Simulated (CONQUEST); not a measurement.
# TaRu (Pm-3m) in CONQUEST: reference runs

Reference runs on TaRu: the cell as given and a disturbed copy.

All numbers are computed with CONQUEST 1.3; they aren't measurements. Logs are shortened: lines on timing, memory, paths and dates and some standing lists are left out, and cuts for length are marked.

**1. The structure**

Symmetry: Pm-3m, No. 221, cubic system. Conventional cell: a = 3.187 Å, b = 3.187 Å, c = 3.187 Å, α = 90.00°, β = 90.00°, γ = 90.00°. Ta (site symmetry m-3m) has 8 Ru at 2.76 Å as nearest neighbours. Ru (site symmetry m-3m) has 8 Ta at 2.76 Å as nearest neighbours.

**2. Single point, PBE**

Input file Conquest_input:

```
IO.Title TaRu
IO.Coordinates coords.dat
IO.FractionalAtomicCoords T
IO.Iprint 2
IO.Iprint_init 1
General.NumberOfSpecies 2
General.PseudopotentialType hamann
AtomMove.TypeOfRun static
AtomMove.FullStress T
Grid.GridCutoff 120
DM.SolutionMethod diagon
Diag.MPMesh T
Diag.GammaCentred T
Diag.MPMeshX 8
Diag.MPMeshY 8
Diag.MPMeshZ 8
Diag.kT 0.00183747
minE.SCTolerance 1e-6
SC.MaxIters 100
IO.AtomChargeOutput T
IO.DumpChargeDensity T
IO.DumpTotPot T
%block ChemicalSpeciesLabel
1 180.950 Ta
2 101.070 Ru
%endblock
```

Input file coords.dat:

```
    6.0225571592     0.0000000000     0.0000000000
    0.0000000000     6.0225571592     0.0000000000
    0.0000000000     0.0000000000     6.0225571592
2
  0.5000000000   0.5000000000   0.5000000000 1 T T T
  0.0000000000   0.0000000000   0.0000000000 2 T T T
```

Potentials or basis: PseudoDojo NC PBE, DZP, grid cutoff 120 Ha.

Started as:

```
$ Conquest
```

Log:

```text
Simulation cell dimensions:     6.0226 a0 x     6.0226 a0 x     6.0226 a0

      Atomic coordinates (a0)
         Atom         X         Y         Z  Species
            1    3.0113    3.0113    3.0113        1
            2    0.0000    0.0000    0.0000        2

         Monkhorst-Pack mesh:   8 x   8 x   8 gamma-centred
        This calculation includes non-local pseudopotentials,
         with a maximum core radius of      7.92748506

    Job title: TaRu
    Job to be run: static calculation

    Ground state search:
      Support functions represented with PAO basis
      1:1 PAO to SF mapping
      Non-spin-polarised electrons
      Solving for the K matrix using diagonalisation
      Using Fermi-Dirac smearing

    Integration grid size:     32 x   32 x   32

    Integration grid spacing:  0.188 a0 x 0.188 a0 x 0.188 a0

    Number of species:  2
    --------------------------------------------------------
    |   #  mass (au)  Charge (e)  SF Rad (a0)  NSF  Label  |
    --------------------------------------------------------
    |   1    180.950      13.000        8.093   19  Ta     |
    |   2    101.070      16.000        8.281   19  Ru     |
    --------------------------------------------------------
          SCF tolerance:                 0.00000100
          SCF iterations:               100

    The functional used will be GGA PBE96

           radial cut-off to be used is taken to be max PAO cut-off radius for this species:    7.792311

           greatest ang. mom. for making density from PAOs:  2

           radial cut-off to be used is taken to be max PAO cut-off radius for this species:    7.927485

           greatest ang. mom. for making density from PAOs:  2
    Minimum blocs/proc is      512. Maximum blocs/proc is      512
    set_atom_dens: In set_atomic_density, electrons :      29.000000000000
 matrix_size & matrix_size_padH =           38          38

    Screened ion int: energy:    -124.393777089989 Ha

    new_SC_potl: Starting.  Tolerance:  0.10000E-05

    PulayMixSC: Starting Pulay mixing, A_up =  0.500 A_dn =  0.500
    PulayMixSC: Spin non-polarised calculation.
          Harris-Foulkes Energy            :      -166.217674217631554 Ha
          GroundState Energy (E-(1/2)TS)   :      -166.218106842925692 Ha
          Free Energy (E-TS)               :      -166.218539468219831 Ha
          DFT Total Energy                 :      -166.089066847731289 Ha
          Total number of electrons        :        29.000000000000206
    PulayMixSC: Pulay iteration     1 residual:              0.60265E-02
          Harris-Foulkes Energy            :      -166.281129667594257 Ha
          GroundState Energy (E-(1/2)TS)   :      -166.281243478040693 Ha
          Free Energy (E-TS)               :      -166.281357288487129 Ha
          DFT Total Energy                 :      -165.688343955357539 Ha
          Total number of electrons        :        29.000015384051963
    PulayMixSC: Pulay iteration     2 residual:              0.90556E-02
          Harris-Foulkes Energy            :      -166.193987888864598 Ha
          GroundState Energy (E-(1/2)TS)   :      -166.194448071166335 Ha
          Free Energy (E-TS)               :      -166.194908253468071 Ha
          DFT Total Energy                 :      -166.099914786556781 Ha
          Total number of electrons        :        29.000017919259772
    PulayMixSC: Pulay iteration     3 residual:              0.40017E-02
          Harris-Foulkes Energy            :      -166.184047464735499 Ha
          GroundState Energy (E-(1/2)TS)   :      -166.184501445025802 Ha
          Free Energy (E-TS)               :      -166.184955425316133 Ha
          DFT Total Energy                 :      -166.177101368158390 Ha
          Total number of electrons        :        29.000026330830345
    PulayMixSC: Pulay iteration     4 residual:              0.98825E-03
          Harris-Foulkes Energy            :      -166.183112502447841 Ha
          GroundState Energy (E-(1/2)TS)   :      -166.183620149793313 Ha
          Free Energy (E-TS)               :      -166.184127797138814 Ha
          DFT Total Energy                 :      -166.182932211562985 Ha
          Total number of electrons        :        29.000030940514513
    PulayMixSC: Pulay iteration     5 residual:              0.18110E-03
          Harris-Foulkes Energy            :      -166.183099454875759 Ha
          GroundState Energy (E-(1/2)TS)   :      -166.183602173058233 Ha
          Free Energy (E-TS)               :      -166.184104891240708 Ha
          DFT Total Energy                 :      -166.183088963181831 Ha
          Total number of electrons        :        29.000032465647973
    PulayMixSC: Pulay iteration     6 residual:              0.42139E-04
          Harris-Foulkes Energy            :      -166.183097158586634 Ha
          GroundState Energy (E-(1/2)TS)   :      -166.183600620810296 Ha
          Free Energy (E-TS)               :      -166.184104083033958 Ha
          DFT Total Energy                 :      -166.183096316098329 Ha
          Total number of electrons        :        29.000031007707623
    PulayMixSC: Pulay iteration     7 residual:              0.11458E-04
          Harris-Foulkes Energy            :      -166.183096367217729 Ha
          GroundState Energy (E-(1/2)TS)   :      -166.183600189073871 Ha
          Free Energy (E-TS)               :      -166.184104010930014 Ha
          DFT Total Energy                 :      -166.183096364218954 Ha
          Total number of electrons        :        29.000030883441806
    PulayMixSC: Pulay iteration     8 residual:              0.70122E-06
    PulayMixSC: Reached SCF tolerance of  0.70122E-06 after      8 iterations
      | Number of electrons      =        29.000031
      |* band energy as 2Tr[K.H] =       -35.495445697520879 Ha
      |  screened ion-ion energy =      -124.393777089988561 Ha
      |  Ha correction           =         1.371542584194685 Ha
      |  XC correction           =        -7.665414563220888 Ha
      | GS Energy as E-(1/2)TS   =      -166.183600189073871 Ha
      | Free Energy as E-TS      =      -166.184104010930014 Ha
      |* Harris-Foulkes energy   =      -166.183096367217729 Ha
      |* DFT total energy        =      -166.183096364218954 Ha
      |  estimated accuracy      =        -0.000000002998775 Ha

    force: Forces on atoms (Ha/a0)
    force:  Atom   X              Y              Z
    force:     1   0.0000000000  -0.0000000000   0.0000000000
    force:     2  -0.0000000000   0.0000000000   0.0000000000

    force: Maximum force :        0.00000000(Ha/a0) on atom         1 in z direction
    force: Force Residual:        0.00000000 Ha/a0
    force: Total stress:          1.00726631     0.00000000     0.00000000 GPa
                             0.00000000     1.00726631     0.00000000
                             0.00000000     0.00000000     1.00726631
    force: Average pressure:     -1.00726631 GPa

    force: Finished force
    get_E_and_F: Change in energy during last step of electronic optimisation:  0.79137E-06

    BIBLIOGRAPHY: Please consider citing the following references in the conquest.bib file

    CONQUEST:         Bowler2002pt, Miyazaki2004, Nakata2020
    Basis:            Bowler2019
    DM:               Bowler:2006xr
    Pseudopotentials: Hamann2013, Bowler2019
    XC functional:    Perdew1996
```

Run time: 64 s. Hardware: 1 thread of AMD EPYC 9R45 (Zen 5), shared host; peak memory 0.55 GiB.

What came out:

```yaml
Free_energy: -4522.0998 eV
Pressure: -1.0 GPa
Band_gap_on_the_k_mesh: none (metal or under the smearing width)
Mulliken_charges: Ta +0.54; Ru -0.54 e
```

Caveat: Mulliken charges move with the basis; the basis of atomic orbitals isn't converged, which shifts pressures, moduli and gaps.

**3. Single point, PBE (atoms moved at random, drawn with an rms of 0.05 Å)**

Edit Conquest_input of step 2 so:

```diff
@@ -20,4 +20,2 @@
 IO.AtomChargeOutput T
-IO.DumpChargeDensity T
-IO.DumpTotPot T
 %block ChemicalSpeciesLabel
```

Input file coords.dat:

```
    6.0225571592     0.0000000000     0.0000000000
    0.0000000000     6.0225571592     0.0000000000
    0.0000000000     0.0000000000     6.0225571592
2
  0.5069700000   0.4995210000   0.5157520000 1 T T T
  0.0061690000   0.9833990000   0.0023460000 2 T T T
```

Potentials or basis: PseudoDojo NC PBE, DZP, grid cutoff 120 Ha.

Started as:

```
$ Conquest
```

Log:

```text
Simulation cell dimensions:     6.0226 a0 x     6.0226 a0 x     6.0226 a0

      Atomic coordinates (a0)
         Atom         X         Y         Z  Species
            1    3.0533    3.0084    3.1061        1
            2    0.0372    5.9226    0.0141        2

         Monkhorst-Pack mesh:   8 x   8 x   8 gamma-centred
        This calculation includes non-local pseudopotentials,
         with a maximum core radius of      7.92748506

    Job title: TaRu
    Job to be run: static calculation

[... 5 lines left out ...]
      Using Fermi-Dirac smearing

    Integration grid size:     32 x   32 x   32

    Integration grid spacing:  0.188 a0 x 0.188 a0 x 0.188 a0

    Number of species:  2
    --------------------------------------------------------
    |   #  mass (au)  Charge (e)  SF Rad (a0)  NSF  Label  |
    --------------------------------------------------------
    |   1    180.950      13.000        8.093   19  Ta     |
    |   2    101.070      16.000        8.281   19  Ru     |
    --------------------------------------------------------
          SCF tolerance:                 0.00000100
          SCF iterations:               100

    The functional used will be GGA PBE96

           radial cut-off to be used is taken to be max PAO cut-off radius for this species:    7.792311

           greatest ang. mom. for making density from PAOs:  2

           radial cut-off to be used is taken to be max PAO cut-off radius for this species:    7.927485

           greatest ang. mom. for making density from PAOs:  2
    Minimum blocs/proc is      512. Maximum blocs/proc is      512
    set_atom_dens: In set_atomic_density, electrons :      29.000000000000
 matrix_size & matrix_size_padH =           38          38

    Screened ion int: energy:    -124.387938907074 Ha

    new_SC_potl: Starting.  Tolerance:  0.10000E-05

    PulayMixSC: Starting Pulay mixing, A_up =  0.500 A_dn =  0.500
    PulayMixSC: Spin non-polarised calculation.
          Harris-Foulkes Energy            :      -166.217045144904660 Ha
          GroundState Energy (E-(1/2)TS)   :      -166.217493587896911 Ha
          Free Energy (E-TS)               :      -166.217942030889162 Ha
          DFT Total Energy                 :      -166.088377113301561 Ha
          Total number of electrons        :        29.000000000000039
    PulayMixSC: Pulay iteration     1 residual:              0.60280E-02
          Harris-Foulkes Energy            :      -166.281289626644025 Ha
          GroundState Energy (E-(1/2)TS)   :      -166.281409404722865 Ha
          Free Energy (E-TS)               :      -166.281529182801705 Ha
          DFT Total Energy                 :      -165.685147340422162 Ha
          Total number of electrons        :        29.000016924212101
    PulayMixSC: Pulay iteration     2 residual:              0.90827E-02
          Harris-Foulkes Energy            :      -166.193429705457390 Ha
          GroundState Energy (E-(1/2)TS)   :      -166.193899249569597 Ha
          Free Energy (E-TS)               :      -166.194368793681804 Ha
          DFT Total Energy                 :      -166.100516469737329 Ha
          Total number of electrons        :        29.000019888714466
    PulayMixSC: Pulay iteration     3 residual:              0.39835E-02
          Harris-Foulkes Energy            :      -166.183628897869795 Ha
          GroundState Energy (E-(1/2)TS)   :      -166.184076756268212 Ha
          Free Energy (E-TS)               :      -166.184524614666657 Ha
          DFT Total Energy                 :      -166.176817607122985 Ha
          Total number of electrons        :        29.000028913013971
    PulayMixSC: Pulay iteration     4 residual:              0.97976E-03
          Harris-Foulkes Energy            :      -166.182703016457481 Ha
          GroundState Energy (E-(1/2)TS)   :      -166.183204540166201 Ha
          Free Energy (E-TS)               :      -166.183706063874922 Ha
          DFT Total Energy                 :      -166.182546253893861 Ha
          Total number of electrons        :        29.000032254421892
    PulayMixSC: Pulay iteration     5 residual:              0.17087E-03
          Harris-Foulkes Energy            :      -166.182695842781158 Ha
          GroundState Energy (E-(1/2)TS)   :      -166.183191176545563 Ha
          Free Energy (E-TS)               :      -166.183686510309940 Ha
          DFT Total Energy                 :      -166.182681133344943 Ha
          Total number of electrons        :        29.000033684668949
    PulayMixSC: Pulay iteration     6 residual:              0.48735E-04
          Harris-Foulkes Energy            :      -166.182692150965295 Ha
          GroundState Energy (E-(1/2)TS)   :      -166.183188671696257 Ha
          Free Energy (E-TS)               :      -166.183685192427220 Ha
          DFT Total Energy                 :      -166.182691300587493 Ha
          Total number of electrons        :        29.000032804611902
    PulayMixSC: Pulay iteration     7 residual:              0.11544E-04
          Harris-Foulkes Energy            :      -166.182691189742854 Ha
          GroundState Energy (E-(1/2)TS)   :      -166.183188133118421 Ha
          Free Energy (E-TS)               :      -166.183685076494015 Ha
          DFT Total Energy                 :      -166.182691189229587 Ha
          Total number of electrons        :        29.000032926871604
    PulayMixSC: Pulay iteration     8 residual:              0.34025E-06
    PulayMixSC: Reached SCF tolerance of  0.34025E-06 after      8 iterations
      | Number of electrons      =        29.000033
      |* band energy as 2Tr[K.H] =       -35.494514679827127 Ha
      |  screened ion-ion energy =      -124.387938907073718 Ha
      |  Ha correction           =         1.364597301600927 Ha
      |  XC correction           =        -7.664832155749155 Ha
      | GS Energy as E-(1/2)TS   =      -166.183188133118421 Ha
      | Free Energy as E-TS      =      -166.183685076494015 Ha
      |* Harris-Foulkes energy   =      -166.182691189742854 Ha
      |* DFT total energy        =      -166.182691189229587 Ha
      |  estimated accuracy      =        -0.000000000513268 Ha

    force: Forces on atoms (Ha/a0)
    force:  Atom   X              Y              Z
    force:     1  -0.0001182502  -0.0050514258  -0.0042524553
    force:     2   0.0000377474   0.0049934500   0.0041029425

    force: Maximum force :        0.00505143(Ha/a0) on atom         1 in y direction
    force: Force Residual:        0.00653393 Ha/a0
    force: Total stress:          0.16045998     0.00899840    -0.03695534 GPa
                             0.00899840     0.83254061    -0.14121477
                            -0.03695534    -0.14121477     0.46581283
    force: Average pressure:     -0.48627114 GPa

    force: Finished force
    get_E_and_F: Change in energy during last step of electronic optimisation:  0.96122E-06

    BIBLIOGRAPHY: Please consider citing the following references in the conquest.bib file

    CONQUEST:         Bowler2002pt, Miyazaki2004, Nakata2020
    Basis:            Bowler2019
    DM:               Bowler:2006xr
    Pseudopotentials: Hamann2013, Bowler2019
    XC functional:    Perdew1996
```

Wall time 62 s (1 thread of AMD EPYC 9R45 (Zen 5), shared host); peak memory 0.56 GiB.

Results:

```yaml
Free_energy: -4522.0884 eV
Pressure: -0.5 GPa
Largest_force: 0.340 eV/Å
Band_gap_on_the_k_mesh: none (metal or under the smearing width)
Mulliken_charges: Ta +0.54; Ru -0.54 e
```

Forces in eV/Å, atoms in the order of the input:
```
Ta  -0.006 -0.260 -0.219
Ru   0.002  0.257  0.211
```

Levels at points of the mesh, in eV from the Fermi level:
| k point | band 12 | band 13 | band 14 | band 15 | band 16 | band 17 | band 18 | band 19 |
| --- | --- | --- | --- | --- | --- | --- | --- | --- |
| (0.00, 0.00, 0.00) | -2.38 | -2.35 | -2.35 | 0.91 | 0.94 | 3.91 | 3.91 | 3.95 |
| (0.00, 0.00, 0.50) | -2.58 | -2.35 | -2.06 | -1.43 | 0.00 | 0.01 | 0.81 | 2.28 |
| (0.00, 0.50, 0.00) | -2.53 | -2.35 | -2.10 | -1.42 | -0.01 | 0.00 | 0.81 | 2.28 |
| (0.00, 0.50, 0.50) | -4.04 | -0.37 | 0.02 | 0.55 | 0.58 | 1.59 | 3.96 | 4.19 |
| (0.50, 0.00, 0.00) | -2.67 | -2.36 | -1.99 | -1.44 | 0.01 | 0.04 | 0.82 | 2.28 |
| (0.50, 0.00, 0.50) | -4.03 | -0.37 | 0.04 | 0.53 | 0.57 | 1.54 | 3.96 | 4.16 |
| (0.50, 0.50, 0.00) | -4.03 | -0.37 | 0.03 | 0.53 | 0.58 | 1.56 | 3.96 | 4.17 |
| (0.50, 0.50, 0.50) | -2.96 | -2.95 | -2.95 | -0.30 | -0.30 | 4.12 | 4.12 | 7.38 |

Caveat: Mulliken charges move with the basis; the basis of atomic orbitals isn't converged, which shifts pressures, moduli and gaps.
